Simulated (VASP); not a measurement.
# InAs (Fm-3m) in VASP: reference runs

Reference runs on InAs: the cell as given and a disturbed copy, and energy against volume gives the equilibrium volume and stiffness.

Program: VASP 6.6.1. These are calculated values, not measurements. Logs are shortened: lines on timing, memory, paths and dates and some standing lists are left out, and cuts for length are marked.

## 1. The structure

It takes space group Fm-3m (No. 225, cubic). The conventional cell has a = 5.755 Å, b = 5.755 Å, c = 5.755 Å, α = 90.00°, β = 90.00°, γ = 90.00°. In (site symmetry m-3m) has 6 As at 2.88 Å as nearest neighbours. As (site symmetry m-3m) is surrounded by 6 In at 2.88 Å.

Measurements of this composition are mostly on another form, of space group No. 216.

## 2. Single point, PBE

INCAR reads:

```
SYSTEM = InAs
PREC     = Accurate       ! precision mode
ENCUT    = 520            ! plane-wave cutoff, eV
EDIFF    = 1E-7           ! SCF threshold, eV
ISMEAR   = -1             ! smearing method
SIGMA    = 0.05           ! smearing width, eV
LREAL    = .False.        ! projectors in reciprocal space
LASPH    = .True.         ! aspherical terms in the spheres
NELM     = 80             ! most SCF steps
ALGO     = Normal         ! electronic algorithm
ISIF     = 2              ! what is computed and relaxed
LWAVE    = .False.        ! write WAVECAR
LCHARG   = .False.        ! write CHGCAR
GGA      = PE             ! functional
NBANDS   = 16             ! bands
```

KPOINTS reads:

```
Automatic mesh
0
Gamma
  8 8 8
  0 0 0
```

POSCAR reads:

```
InAs
1.0
    0.0000000000      2.8773040000      2.8773040000
    2.8773040000      0.0000000000      2.8773040000
    2.8773040000      2.8773040000      0.0000000000
In As
1 1
Direct
    0.5000000000      0.5000000000      0.5000000000
    0.0000000000      0.0000000000      0.0000000000
```

Potentials or basis: VASP PAW PBE potentials, release 64 (In_d, As).

Run with:

```bash
cat potpaw_PBE.64/In_d/POTCAR potpaw_PBE.64/As/POTCAR > POTCAR
mpirun -np 1 vasp_std > vasp.out
```

OUTCAR:

```text
SYSTEM = InAs
   PREC = Accurate
   ENCUT = 520
   EDIFF = 1E-7
   ISMEAR = -1
   LREAL = .False.
   LASPH = .True.
   NELM = 80
   ISIF = 2
   GGA = PE

 ion  position               nearest neighbor table
   1  0.500  0.500  0.500-   2 2.88   2 2.88   2 2.88   2 2.88   2 2.88   2 2.88
   2  0.000  0.000  0.000-   1 2.88   1 2.88   1 2.88   1 2.88   1 2.88   1 2.88

  LATTYP: Found a face centered cubic cell.
 ALAT       =     5.7546080000

  Lattice vectors:

 A1 = (   0.0000000000,   2.8773040000,   2.8773040000)
 A2 = (   2.8773040000,   0.0000000000,   2.8773040000)
 A3 = (   2.8773040000,   2.8773040000,   0.0000000000)

Analysis of symmetry for initial positions (statically):
=====================================================================
 Subroutine PRICEL returns:
 Original cell was already a primitive cell.

 Routine SETGRP: Setting up the symmetry group for a
 face centered cubic supercell.

 Subroutine GETGRP returns: Found 48 space group operations
 (whereof 48 operations were pure point group operations)
 out of a pool of 48 trial point group operations.

The static configuration has the point symmetry O_h .

Analysis of symmetry for dynamics (positions and initial velocities):
=====================================================================
 Subroutine PRICEL returns:
 Original cell was already a primitive cell.

 Routine SETGRP: Setting up the symmetry group for a
 face centered cubic supercell.

 Subroutine GETGRP returns: Found 48 space group operations
 (whereof 48 operations were pure point group operations)
 out of a pool of 48 trial point group operations.

The dynamic configuration has the point symmetry O_h .

 Subroutine INISYM returns: Found 48 space group operations
 (whereof 48 operations are pure point group operations),
 and found     1 'primitive' translations

----------------------------------------------------------------------------------------

                                     Primitive cell

  volume of cell :      47.6417

  direct lattice vectors                    reciprocal lattice vectors
     0.000000000  2.877304000  2.877304000    -0.173773783  0.173773783  0.173773783
     2.877304000  0.000000000  2.877304000     0.173773783 -0.173773783  0.173773783
     2.877304000  2.877304000  0.000000000     0.173773783  0.173773783 -0.173773783

  length of vectors
     4.069122340  4.069122340  4.069122340     0.300985021  0.300985021  0.300985021

  position of ions in fractional coordinates (direct lattice)
     0.500000000  0.500000000  0.500000000
     0.000000000  0.000000000  0.000000000

  ion indices of the primitive-cell ions
   primitive index   ion index
                 1           1
                 2           2

----------------------------------------------------------------------------------------

 KPOINTS: Automatic mesh

Automatic generation of k-mesh.
 Grid dimensions read from file:
 generate k-points for:    8    8    8

 Generating k-lattice:

  Cartesian coordinates                     Fractional coordinates (reciprocal lattice)
    -0.021721723  0.021721723  0.021721723     0.125000000  0.000000000  0.000000000
     0.021721723 -0.021721723  0.021721723     0.000000000  0.125000000  0.000000000
     0.021721723  0.021721723 -0.021721723     0.000000000  0.000000000  0.125000000

  Length of vectors
     0.037623128  0.037623128  0.037623128

  Shift w.r.t. Gamma in fractional coordinates (k-lattice)
     0.000000000  0.000000000  0.000000000

 Subroutine IBZKPT returns following result:
 ===========================================

 Found     29 irreducible k-points:

 Following reciprocal coordinates:
            Coordinates               Weight
  0.000000  0.000000  0.000000      1.000000
  0.125000  0.000000  0.000000      8.000000
  0.250000  0.000000  0.000000      8.000000
  0.375000  0.000000  0.000000      8.000000
  0.500000  0.000000  0.000000      4.000000
  0.125000  0.125000  0.000000      6.000000
[... 16 lines left out ...]
  0.500000  0.250000  0.125000     48.000000
 -0.375000  0.250000  0.125000     24.000000
 [... further k-points ...]
   k-points           NKPTS =     29   k-points in BZ     NKDIM =     29   number of bands    NBANDS=     16
   number of dos      NEDOS =    301   number of ions     NIONS =      2
   total plane-waves  NPLWV =  27000
   dimension x,y,z NGX =    30 NGY =   30 NGZ =   30
   dimension x,y,z NGXF=    60 NGYF=   60 NGZF=   60
   ions per type =               1   1
   NGX,Y,Z   is equivalent  to a cutoff of  12.26, 12.26, 12.26 a.u.
   NGXF,Y,Z  is equivalent  to a cutoff of  24.51, 24.51, 24.51 a.u.
 SYSTEM =  InAs
   PREC   = accura    normal or accurate (medium, high low for compatibility)
   ISTART =      0    job   : 0-new  1-cont  2-samecut
   ICHARG =      2    charge: 1-file 2-atom 10-const
   ISPIN  =      1    spin polarized calculation?
   LNONCOLLINEAR =      F non collinear calculations
   LSORBIT =      F    spin-orbit coupling
   LASPH  =      T    aspherical Exc in radial PAW
   ENCUT  =  520.0 eV  38.22 Ry    6.18 a.u.   7.57  7.57  7.57*2*pi/ulx,y,z
   NELM   =     80;   NELMIN=  2; NELMDL= -5     # of ELM steps
   EDIFF  = 0.1E-06   stopping-criterion for ELM
   LREAL  =      F    real-space projection
   EDIFFG = 0.1E-05   stopping-criterion for IOM
   NSW    =      0    number of steps for IOM
   IBRION =     -1    ionic relax: 0-MD 1-quasi-New 2-CG
   NFREE  =      0    steps in history (QN), initial steepest desc. (CG)
   ISIF   =      2    stress and relaxation
   ISYM   =      2    0-nonsym 1-usesym 2-fastsym
   POTIM  = 0.5000    time-step for ionic-motion
   TEBEG  =    0.0;   TEEND  =   0.0 temperature during run
   PSTRESS=    0.0 pullay stress
   NELECT =      18.0000    total number of electrons
   NUPDOWN=      -1.0000    fix difference up-down
   EMIN   =  10.00;   EMAX   =-10.00  energy-range for DOS
   EFERMI =   0.00;   METHOD = LEGACY
   ISMEAR =    -1;   SIGMA  =   0.05  broadening in eV -4-tet -1-fermi 0-gaus
   EFERMI_NEDOS =   21; number of points for ismear=-14 and -15
   IALGO  =     38    algorithm
   IMIX   =      4    mixing-type and parameters
     AMIX     =   0.40;   BMIX     =  1.00
     AMIX_MAG =   1.60;   BMIX_MAG =  1.00
  volume/ion in A,a.u.               =      23.82       160.75
  Fermi-wavevector in a.u.,A,eV,Ry     =   1.183505  2.236499 19.057448  1.400683
  Thomas-Fermi vector in A             =   2.319738
   LORBIT       =      0    0 simple, 1 ext, 2 COOP (PROOUT), +10 PAW based schemes
   GGA     = PE    functional components
   LHFCALC =     F    Hartree Fock is set to
   AEXX    =    0.0000 exact exchange contribution
   IVDW    =     0    specifies the selected vdW correction
   LEPSILON=     F    determine dielectric tensor
   LRPA    =     F    only Hartree local field effects (RPA)
 non-spin polarized calculation
  energy-cutoff  :      520.00
  volume of cell :       47.64
 maximum number of plane-waves:      1303
   NGX = 15   NGY = 15   NGZ = 15

 number of electron      18.0000002 magnetization

 Free energy of the ion-electron system (eV)
  ---------------------------------------------------
  ext. energy  EPLUGINS =         0.00000000
  ---------------------------------------------------
  free energy    TOTEN  =        -7.31954652 eV

  energy without entropy =       -7.30802326  energy(sigma->0) =       -7.31378489

 E-fermi :   5.9284     XC(G=0): -10.0970

 val. band max:        5.8483450230   @ k =   0.3750   0.2500   0.0000
 cond. band min:       5.9606343086   @ k =  -0.3750   0.1250   0.0000
 fundamental gap:      0.1122892856
 Fermi energy:         5.9284280381

 k-point     1 :       0.0000    0.0000    0.0000
  band No.  band energies     occupation
      1      -8.3843      2.00000
      2      -8.3843      2.00000
      3      -8.3636      2.00000
      4      -8.3636      2.00000
      5      -8.3636      2.00000
      6      -6.1795      2.00000
[... 8 lines left out ...]
     15      13.4156      0.00000
     16      13.4156      0.00000

 k-point     2 :       0.1250    0.0000    0.0000
  band No.  band energies     occupation
      1      -8.3904      2.00000
      2      -8.3904      2.00000
      3      -8.3639      2.00000
      4      -8.3568      2.00000
      5      -8.3568      2.00000
      6      -6.0121      2.00000
[... 8 lines left out ...]
     15      13.6220      0.00000
     16      13.6220      0.00000

 k-point     3 :       0.2500    0.0000    0.0000
  band No.  band energies     occupation
      1      -8.4078      2.00000
      2      -8.4078      2.00000
      3      -8.3654      2.00000
      4      -8.3375      2.00000
      5      -8.3375      2.00000
      6      -5.5373      2.00000
[... 8 lines left out ...]
     15      14.6562      0.00000
     16      14.6562      0.00000

 k-point     4 :       0.3750    0.0000    0.0000
  band No.  band energies     occupation
      1      -8.4259      2.00000
      2      -8.4259      2.00000
      3      -8.3680      2.00000
      4      -8.3173      2.00000
      5      -8.3173      2.00000
      6      -4.8914      2.00000
[... 8 lines left out ...]
     15      16.2580      0.00000
     16      16.2580      0.00000
[... 324 lines left out ...]
 k-point    22 :       0.3750    0.2500    0.1250
  band No.  band energies     occupation
      1      -8.4710      2.00000
      2      -8.3903      2.00000
      3      -8.3713      2.00000
      4      -8.3272      2.00000
      5      -8.3244      2.00000
      6      -5.0839      2.00000
[... 8 lines left out ...]
     15      16.3723      0.00000
     16      17.4307      0.00000

 k-point    23 :       0.5000    0.2500    0.1250
  band No.  band energies     occupation
      1      -8.4962      2.00000
      2      -8.4044      2.00000
      3      -8.3620      2.00000
      4      -8.3259      2.00000
      5      -8.3097      2.00000
      6      -4.4595      2.00000
[... 8 lines left out ...]
     15      16.9408      0.00000
     16      17.7988      0.00000

 k-point    24 :      -0.3750    0.2500    0.1250
  band No.  band energies     occupation
      1      -8.5048      2.00000
      2      -8.4115      2.00000
      3      -8.3533      2.00000
      4      -8.3311      2.00000
      5      -8.3026      2.00000
      6      -4.1165      2.00000
[... 8 lines left out ...]
     15      15.5796      0.00000
     16      18.7300      0.00000

 [... further k-points ...]

------------------------ aborting loop because EDIFF is reached ----------------------------------------

  FORCE on cell =-STRESS in cart. coord.  units (eV):
  Direction    XX          YY          ZZ          XY          YZ          ZX
  --------------------------------------------------------------------------------------
  -------------------------------------------------------------------------------------
  Total       -0.0001261     -0.0001261     -0.0001261      0.0000000     -0.0000000      0.0000000
  in kB       -0.0042424     -0.0042424     -0.0042424      0.0000000     -0.0000000      0.0000000
  external PRESSURE =      -0.0042424 kB  Pullay stress =       0.0000000 kB

 VOLUME and BASIS-vectors are now :
 -----------------------------------------------------------------------------
  energy-cutoff  :      520.00
  volume of cell :       47.64
      direct lattice vectors                 reciprocal lattice vectors
     0.000000000  2.877304000  2.877304000    -0.173773783  0.173773783  0.173773783
     2.877304000  0.000000000  2.877304000     0.173773783 -0.173773783  0.173773783
     2.877304000  2.877304000  0.000000000     0.173773783  0.173773783 -0.173773783

 POSITION                                       TOTAL-FORCE (eV/Angst)
 -----------------------------------------------------------------------------------
      2.87730      2.87730      2.87730         0.000000     -0.000000      0.000000
      0.00000      0.00000      0.00000        -0.000000      0.000000     -0.000000
 -----------------------------------------------------------------------------------
    total drift:                                0.000000      0.000000      0.000000

  FREE ENERGIE OF THE ION-ELECTRON SYSTEM (eV)
  ---------------------------------------------------
  free  energy   TOTEN  =        -7.3195465161 eV

  energy  without entropy=       -7.3080232641  energy(sigma->0) =       -7.31378489
```

It took 35 s on 1 thread of Intel Xeon Platinum 8175M at 2.50GHz (Skylake/Cascade Lake), shared host; peak memory 0.17 GiB.

What came out:

| Item | Value |
| --- | --- |
| Free energy | -7.3195 eV |
| Pressure | 0.0 GPa |
| Band gap on the k mesh | none (metal or under the smearing width) |

## 3. Single point, PBE (atoms moved at random, drawn with an rms of 0.05 Å)

INCAR reads:

```
PREC = Accurate ; ENCUT = 520
EDIFF = 1E-7 ; ISMEAR = -1
SIGMA = 0.05 ; LREAL = False
LASPH = True ; NELM = 60
ALGO = Normal ; ISIF = 2
LWAVE = False ; LCHARG = False
GGA = PE ; NBANDS = 16
```

KPOINTS reads:

```
Automatic mesh
0
Gamma
  8 8 8
```

POSCAR reads:

```
InAs
1.0
    0.0000000000      2.8773040000      2.8773040000
    2.8773040000      0.0000000000      2.8773040000
    2.8773040000      2.8773040000      0.0000000000
In As
1 1
Direct
    0.5092550000      0.5068490000      0.4911690000
    0.0144310000      0.0004410000     -0.0032080000
```

Potentials or basis: VASP PAW PBE potentials, release 64 (In_d, As).

Run with:

```bash
cat potpaw_PBE.64/In_d/POTCAR potpaw_PBE.64/As/POTCAR > POTCAR
mpirun -np 1 vasp_std > vasp.out
```

OUTCAR:

```text
PREC = Accurate
   ENCUT = 520
   EDIFF = 1E-7
   ISMEAR = -1
   LREAL = False
   LASPH = True
   NELM = 60
   ISIF = 2
   GGA = PE

 ion  position               nearest neighbor table
   1  0.509  0.507  0.491-   2 2.85   2 2.87   2 2.88   2 2.88   2 2.88   2 2.91
   2  0.014  0.000  0.997-   1 2.85   1 2.87   1 2.88   1 2.88   1 2.88   1 2.91

  LATTYP: Found a face centered cubic cell.
 ALAT       =     5.7546080000

  Lattice vectors:

 A1 = (   0.0000000000,   2.8773040000,   2.8773040000)
 A2 = (   2.8773040000,   0.0000000000,   2.8773040000)
 A3 = (   2.8773040000,   2.8773040000,   0.0000000000)

Analysis of symmetry for initial positions (statically):
=====================================================================
 Subroutine PRICEL returns:
 Original cell was already a primitive cell.

 Routine SETGRP: Setting up the symmetry group for a
 face centered cubic supercell.

 Subroutine GETGRP returns: Found  1 space group operations
 (whereof  1 operations were pure point group operations)
 out of a pool of 48 trial point group operations.

[... 160 lines left out ...]
  energy without entropy =       -7.30688443  energy(sigma->0) =       -7.31268586

 E-fermi :   5.9281     XC(G=0): -10.0968

 val. band max:        5.8505170906   @ k =  -0.2500   0.1250  -0.2500
 cond. band min:       5.9585459805   @ k =   0.0000   0.1250  -0.3750
 fundamental gap:      0.1080288899
 Fermi energy:         5.9280931209

 k-point     1 :       0.0000    0.0000    0.0000
  band No.  band energies     occupation
      1      -8.3853      2.00000
      2      -8.3848      2.00000
      3      -8.3643      2.00000
      4      -8.3643      2.00000
      5      -8.3642      2.00000
      6      -6.1800      2.00000
[... 433 lines left out ...]
      3      -8.3714      2.00000
      4      -8.3423      2.00000
      5      -8.3358      2.00000
      6      -5.5625      2.00000
[... 8 lines left out ...]
     15      15.2857      0.00000
     16      15.5669      0.00000

 [... further k-points ...]

------------------------ aborting loop because EDIFF is reached ----------------------------------------

  FORCE on cell =-STRESS in cart. coord.  units (eV):
  Direction    XX          YY          ZZ          XY          YZ          ZX
  --------------------------------------------------------------------------------------
  -------------------------------------------------------------------------------------
  Total       -0.0044599      0.0238200     -0.0042329      0.0002327      0.0003961      0.0000013
  in kB       -0.1499867      0.8010612     -0.1423498      0.0078253      0.0133192      0.0000438
  external PRESSURE =       0.1695749 kB  Pullay stress =       0.0000000 kB

 VOLUME and BASIS-vectors are now :
 -----------------------------------------------------------------------------
  energy-cutoff  :      520.00
  volume of cell :       47.64
      direct lattice vectors                 reciprocal lattice vectors
     0.000000000  2.877304000  2.877304000    -0.173773783  0.173773783  0.173773783
     2.877304000  0.000000000  2.877304000     0.173773783 -0.173773783  0.173773783
     2.877304000  2.877304000  0.000000000     0.173773783  0.173773783 -0.173773783

 POSITION                                       TOTAL-FORCE (eV/Angst)
 -----------------------------------------------------------------------------------
      2.87160      2.87852      2.92364        -0.004899      0.066518     -0.007537
      2.86934      2.90960      0.04279         0.004899     -0.066518      0.007537
 -----------------------------------------------------------------------------------
    total drift:                               -0.000269      0.000001     -0.000081

  FREE ENERGIE OF THE ION-ELECTRON SYSTEM (eV)
  ---------------------------------------------------
  free  energy   TOTEN  =        -7.3184872973 eV

  energy  without entropy=       -7.3068844291  energy(sigma->0) =       -7.31268586
```

OSZICAR:

```text
N       E                     dE             d eps       ncg     rms          rms(c)
DAV:   1     0.102391558336E+03    0.10239E+03   -0.88590E+03  8376   0.132E+03
DAV:   2    -0.135380152272E+01   -0.10375E+03   -0.99724E+02  9008   0.295E+02
DAV:   3    -0.737396606341E+01   -0.60202E+01   -0.59368E+01 10784   0.666E+01
DAV:   4    -0.749644393445E+01   -0.12248E+00   -0.12244E+00  9896   0.104E+01
DAV:   5    -0.750158231502E+01   -0.51384E-02   -0.51383E-02 12184   0.195E+00    0.368E+00
DAV:   6    -0.732163186034E+01    0.17995E+00   -0.31912E-01 12056   0.933E+00    0.192E+00
DAV:   7    -0.731815283031E+01    0.34790E-02   -0.39419E-02 11208   0.165E+00    0.698E-01
DAV:   8    -0.731832159882E+01   -0.16877E-03   -0.30378E-03 10256   0.621E-01    0.118E-01
DAV:   9    -0.731848353861E+01   -0.16194E-03   -0.32781E-04 11464   0.194E-01    0.797E-02
DAV:  10    -0.731848516425E+01   -0.16256E-05   -0.18816E-05 10784   0.356E-02    0.476E-02
DAV:  11    -0.731848771652E+01   -0.25523E-05   -0.37525E-06 11008   0.163E-02    0.104E-02
DAV:  12    -0.731848742427E+01    0.29225E-06   -0.12777E-06 10368   0.154E-02    0.488E-03
DAV:  13    -0.731848723257E+01    0.19170E-06   -0.89385E-08  7648   0.266E-03    0.329E-03
DAV:  14    -0.731848729735E+01   -0.64771E-07   -0.18076E-08  5648   0.107E-03
   1 F= -.73184873E+01 E0= -.73126859E+01  d E =-.116029E-01
```

Wall time 4.6 min (1 thread of Intel Xeon Platinum 8175M at 2.50GHz (Skylake/Cascade Lake), shared host); peak memory 0.33 GiB.

Results:

```
Free energy            : -7.3185 eV
Pressure               : 0.0 GPa
Largest force          : 0.067 eV/Å
Band gap on the k mesh : none (metal or under the smearing width)
```

Forces on the atoms (eV/Å):
```
In  -0.005  0.067 -0.008
As   0.005 -0.067  0.008
```

Stress tensor (GPa, compression positive):
```
-0.01  0.00  0.00
 0.00  0.08  0.00
 0.00  0.00 -0.01
```

[end of part 1 of 2]
